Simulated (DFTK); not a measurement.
# NbB2 (P6/mmm) in DFTK: reference runs

Aim: a first look at NbB2 with PBE, on the cell as given and on a disturbed one, then over a range of volumes.

All numbers are computed with DFTK 0.8.2; they aren't measurements. Logs are shortened: lines on timing, memory, paths and dates and some standing lists are left out, and cuts for length are marked.

### Step 1. The structure

It takes space group P6/mmm (No. 191, hexagonal). Conventional cell: a = 3.086 Å, b = 3.086 Å, c = 3.306 Å, α = 90.00°, β = 90.00°, γ = 120.00°. Nb (site symmetry 6/mmm) has 12 B at 2.43 Å as nearest neighbours. Around B (site symmetry -6m2) lie 3 B at 1.78 Å.

### Step 2. Single point, PBE

The input, run.jl:

```julia
using DFTK
using PseudoPotentialData
using Unitful, UnitfulAtomic
using LinearAlgebra, Printf
include("save.jl")
disable_threading()

# lattice vectors are the columns
lattice = austrip(1u"Å") * [         3.086         -1.543            0.0;
                      0.0   2.6725543961            0.0;
                      0.0            0.0          3.306]
symbols   = [:Nb, :B, :B]
positions = [[0.0, 0.0, 0.0],
             [0.6666666667, 0.3333333333, 0.5],
             [0.3333333333, 0.6666666667, 0.5]]
pseudopotentials = PseudoFamily("dojo.nc.sr.pbe.v0_4_1.standard.upf")
elements = Dict(s => ElementPsp(s, pseudopotentials) for s in unique(symbols))
atoms    = [elements[s] for s in symbols]

build_model(lattice, positions; symmetries=true) =
    model_DFT(lattice, atoms, positions;
              functionals=PBE(),
              temperature=austrip(0.05u"eV"),
              smearing=Smearing.FermiDirac(),
              symmetries)
Ecut  = 41.0  # hartree
kgrid = [10, 10, 8]
tol   = 1e-6
to_GPa = ustrip(uconvert(u"GPa", 1u"hartree/bohr^3"))

model = build_model(lattice, positions)
basis = PlaneWaveBasis(model; Ecut, kgrid)
display(basis)
scfres = self_consistent_field(basis;
                               tol,
                               nbandsalg=AdaptiveBands(model; n_bands_converge=14))
display(scfres.energies)
@printf "Fermi level: %.6f eV\n" ustrip(auconvert(u"eV", something(scfres.εF, NaN)))
forces = compute_forces_cart(scfres)
println("Forces (eV/Å)")
for (s, f) in zip(symbols, forces)
    @printf "%-3s %12.6f %12.6f %12.6f\n" s ustrip.(auconvert.(u"eV/Å", f))...
end
stress = compute_stresses_cart(scfres)
println("Stress (GPa)")
display(round.(stress * to_GPa; digits=4))
println("Levels at the first k-point (eV): ", round.(ustrip.(auconvert.(u"eV", scfres.eigenvalues[1][1:scfres.n_bands_converge])); digits=4))
save_scf!(scfres; forces, stress)
```

Potentials or basis: dojo.nc.sr.pbe.v0_4_1.standard.upf (PBE).

The run is started by

```
$ julia --threads=1 run.jl  # save.jl only writes the numbers to a file and isn't shown; printed stress counts tension as positive; times include loading and compiling
```

The log of the run:

```text
PlaneWaveBasis discretization:

    Ecut                 : 41.0 Ha
    fft_size             : (36, 36, 40), 51840 total points
    kgrid                : MonkhorstPack([10, 10, 8])
    num.   red. kpoints  : 800
    num. irred. kpoints  : 70

    Discretized Model(gga_x_pbe+gga_c_pbe, 3D):
        lattice (in Bohr)    : [5.83169   , -2.91585  , 0         ]
                               [0         , 5.0504    , 0         ]
                               [0         , 0         , 6.24743   ]
        unit cell volume     : 184 Bohr³

        atoms                : B₂Nb
        pseudopot. family    : PseudoFamily("dojo.nc.sr.pbe.v0_4_1.standard.upf")

        num. electrons       : 19
        spin polarization    : none
        temperature          : 0.0018375 Ha
        smearing             : DFTK.Smearing.FermiDirac()

        terms                : Kinetic()
                               AtomicLocal()
                               AtomicNonlocal()
                               Ewald(nothing)
                               PspCorrection()
                               Hartree()
                               Xc(gga_x_pbe, gga_c_pbe)
                               Entropy()
n     Energy            log10(ΔE)   log10(Δρ)   Diag   Δtime
---   ---------------   ---------   ---------   ----   ------
  1   -67.95644587574                   -0.49    4.9    7.44s
  2   -68.23942414872       -0.55       -1.16    3.0    4.43s
  3   -68.24745725306       -2.10       -1.58    3.2    4.66s
  4   -68.24779610063       -3.47       -2.44    1.5    3.29s
  5   -68.24781187758       -4.80       -2.87    3.1    4.37s
  6   -68.24781225032       -6.43       -3.78    1.7    3.41s
  7   -68.24781228917       -7.41       -4.14    3.5    4.62s
  8   -68.24781229350       -8.36       -4.91    2.0    3.51s
  9   -68.24781229368       -9.75       -5.55    2.8    4.69s
 10   -68.24781229369      -11.28       -6.34    2.5    4.02s
Energy breakdown (in Ha):
    Kinetic             22.4402450
    AtomicLocal         -35.6841564
    AtomicNonlocal      7.8126300
    Ewald               -57.3071141
    PspCorrection       2.3214841
    Hartree             7.8070384
    Xc                  -15.6375770
    Entropy             -0.0003624

    total               -68.247812293689
Fermi level: 15.527030 eV
Forces (eV/Å)
Nb      0.000000     0.000000     0.000000
B      -0.000000     0.000000     0.000000
B       0.000000    -0.000000     0.000000
Stress (GPa)
3×3 StaticArraysCore.SMatrix{3, 3, Float64, 9} with indices SOneTo(3)×SOneTo(3):
 -6.5578   0.0      0.0
 -0.0     -6.5578  -0.0
 -0.0     -0.0     -6.0346
Levels at the first k-point (eV): [-40.2015, -16.4037, -15.9316, -15.9316, 1.1747, 11.1991, 11.1991, 11.2238, 12.3605, 16.8349, 16.8349, 18.7061, 18.7061, 19.9182]
```

Wall time 96 s (1 thread of Intel Xeon 6975P-C (Granite Rapids), shared host); peak memory 1.9 GiB.

What came out:

```yaml
Free_energy: -1857.1176 eV
Pressure: 6.4 GPa
Band_gap_on_the_k_mesh: none (metal or under the smearing width)
```

Stress tensor (GPa, compression positive):
```
6.56 0.00 0.00
0.00 6.56 0.00
0.00 0.00 6.03
```

### Step 3. Equation of state, PBE

The input, run.jl:

```julia
using DFTK
using PseudoPotentialData
using Unitful, UnitfulAtomic
using LinearAlgebra, Printf
include("save.jl")
disable_threading()

# lattice vectors are the columns
lattice = austrip(1u"Å") * [         3.086         -1.543            0.0;
                      0.0   2.6725543961            0.0;
                      0.0            0.0          3.306]
symbols   = [:Nb, :B, :B]
positions = [[0.0, 0.0, 0.0],
             [0.6666666667, 0.3333333333, 0.5],
             [0.3333333333, 0.6666666667, 0.5]]
pseudopotentials = PseudoFamily("dojo.nc.sr.pbe.v0_4_1.standard.upf")
elements = Dict(s => ElementPsp(s, pseudopotentials) for s in unique(symbols))
atoms    = [elements[s] for s in symbols]

build_model(lattice, positions; symmetries=true) =
    model_DFT(lattice, atoms, positions;
              functionals=PBE(),
              temperature=austrip(0.05u"eV"),
              smearing=Smearing.FermiDirac(),
              symmetries)
Ecut  = 41.0  # hartree
kgrid = [10, 10, 8]
tol   = 1e-6
to_GPa = ustrip(uconvert(u"GPa", 1u"hartree/bohr^3"))

results["points"] = []
for scale in [0.94, 0.96, 0.98, 1.0, 1.02, 1.04, 1.06]
    println("\n=== scale = ", scale)
    model = build_model(cbrt(scale) * lattice, positions)
    basis = PlaneWaveBasis(model; Ecut, kgrid)
    t0 = time()
    scfres = self_consistent_field(basis;
                                   tol,
                                   nbandsalg=AdaptiveBands(model; n_bands_converge=14))
    seconds = time() - t0
    @printf "SCF: %d iterations, %.1f s\n" scfres.n_iter seconds
    forces = compute_forces_cart(scfres)
    stress = compute_stresses_cart(scfres)
    @printf "V = %.5f Å^3  F = %.8f Ha  max force = %.5f eV/Å  p = %.4f GPa\n" ustrip(auconvert(u"Å^3", model.unit_cell_volume)) scfres.energies.total ustrip(auconvert(u"eV/Å", maximum(norm, forces))) (-tr(stress) / 3 * to_GPa)
    push!(results["points"], save_scf!(scfres; forces, stress, d=Dict{String,Any}("seconds" => seconds, "n_matvec" => get(scfres, :n_matvec, 0))))
end

# third-order Birch-Murnaghan fit in x = V^(-2/3)
V = [0.94, 0.96, 0.98, 1.0, 1.02, 1.04, 1.06] * abs(det(lattice))
E = [p["total"] for p in results["points"]]
x = V .^ (-2 / 3)
c = [x .^ 0 x x .^ 2 x .^ 3] \ E
Δ = c[3]^2 - 3c[2] * c[4]
if Δ > 0
    x0 = (-c[3] + sqrt(Δ)) / 3c[4]
    B0 = 4 / 9 * x0^(7 / 2) * (2c[3] + 6c[4] * x0)
    @printf "V0 = %.4f Å^3  B0 = %.2f GPa\n" ustrip(auconvert(u"Å^3", x0^(-3 / 2))) B0 * to_GPa
end
```

Potentials or basis: dojo.nc.sr.pbe.v0_4_1.standard.upf (PBE).

The run is started by

```
$ julia --threads=1 run.jl  # save.jl only writes the numbers to a file and isn't shown; printed stress counts tension as positive; times include loading and compiling
```

The log of the run:

```text
=== scale = 0.94
n     Energy            log10(ΔE)   log10(Δρ)   Diag   Δtime
---   ---------------   ---------   ---------   ----   ------
  1   -67.95751307181                   -0.49    5.0    6.77s
  2   -68.23489215713       -0.56       -1.20    3.0    4.47s
  3   -68.24127216895       -2.20       -1.62    3.1    4.51s
  4   -68.24149110740       -3.66       -2.53    1.2    3.15s
  5   -68.24150366348       -4.90       -2.95    3.4    5.15s
  6   -68.24150391395       -6.60       -3.77    1.7    3.36s
  7   -68.24150393286       -7.72       -4.27    3.0    4.14s
  8   -68.24150393454       -8.78       -5.11    2.1    3.60s
  9   -68.24150393463      -10.05       -5.69    3.2    4.39s
 10   -68.24150393463      -11.59       -6.43    2.3    3.74s
SCF: 10 iterations, 43.7 s
V = 25.63027 Å^3  F = -68.24150393 Ha  max force = 0.00000 eV/Å  p = 28.2310 GPa

=== scale = 0.96
n     Energy            log10(ΔE)   log10(Δρ)   Diag   Δtime
---   ---------------   ---------   ---------   ----   ------
[... 50 further cycles ...]
  1   -67.94722281949                   -0.50    5.0    7.01s
  2   -68.23644038052       -0.54       -1.13    3.0    4.92s
  3   -68.24651311792       -2.00       -1.54    3.2    5.35s
  4   -68.24699970887       -3.31       -2.35    1.9    3.93s
  5   -68.24701836937       -4.73       -2.76    2.8    5.32s
  6   -68.24701966236       -5.89       -3.80    2.0    4.13s
  7   -68.24701973964       -7.11       -4.06    3.9    5.96s
  8   -68.24701974718       -8.12       -4.80    2.0    4.11s
  9   -68.24701974737       -9.71       -5.36    2.4    4.57s
 10   -68.24701974739      -10.83       -6.26    2.5    4.76s
SCF: 10 iterations, 51.3 s
V = 28.90222 Å^3  F = -68.24701975 Ha  max force = 0.00000 eV/Å  p = -9.8921 GPa
V0 = 27.8560 Å^3  B0 = 287.69 GPa
```

It took 11 min on 1 thread of Intel Xeon 6975P-C (Granite Rapids), shared host; peak memory 2 GiB.

Results:

```
Equilibrium volume                        : 9.29 Å³/atom
Bulk modulus at fixed shape and positions : 288 GPa
Pressure derivative of the bulk modulus   : 4.0
```

Energy against volume, from the lowest point:
| volume (Å³/atom) | energy (meV/atom) |
| --- | --- |
| 8.543 | 61.07 |
| 8.725 | 33.61 |
| 8.907 | 14.81 |
| 9.089 | 3.85 |
| 9.271 | 0.00 |
| 9.452 | 2.60 |
| 9.634 | 11.04 |

Caveat: the cell was scaled at fixed shape and fractional positions, which overstates the stiffness of a crystal with free parameters, most of all of layers and chains.

### Step 4. Single point, PBE, 8.54 Å³/atom (volume scaled by 0.94)

run.jl is that of step 3.

The run is started by

```
$ julia --threads=1 run.jl  # one pass of the loop, scale = 0.94; save.jl only writes the numbers to a file and isn't shown; printed stress counts tension as positive; times include loading and compiling
```

Wall time 44 s (1 thread of Intel Xeon 6975P-C (Granite Rapids), shared host).

The run converged. Its results:

| Quantity | Value |
| --- | --- |
| Free energy | -1856.9459 eV |
| Pressure | 28.2 GPa |
| Band gap on the k mesh | none (metal or under the smearing width) |

### Step 5. Single point, PBE, 8.73 Å³/atom (volume scaled by 0.96)

run.jl is that of step 4.

The run is started by

```
$ julia --threads=1 run.jl  # one pass of the loop, scale = 0.96; save.jl only writes the numbers to a file and isn't shown; printed stress counts tension as positive; times include loading and compiling
```

It took 43 s on 1 thread of Intel Xeon 6975P-C (Granite Rapids), shared host.

The run converged. Its results:

```
Free energy            : -1857.0283 eV
Pressure               : 20.2 GPa
Band gap on the k mesh : none (metal or under the smearing width)
```

(Continued in part 2 of 2.)
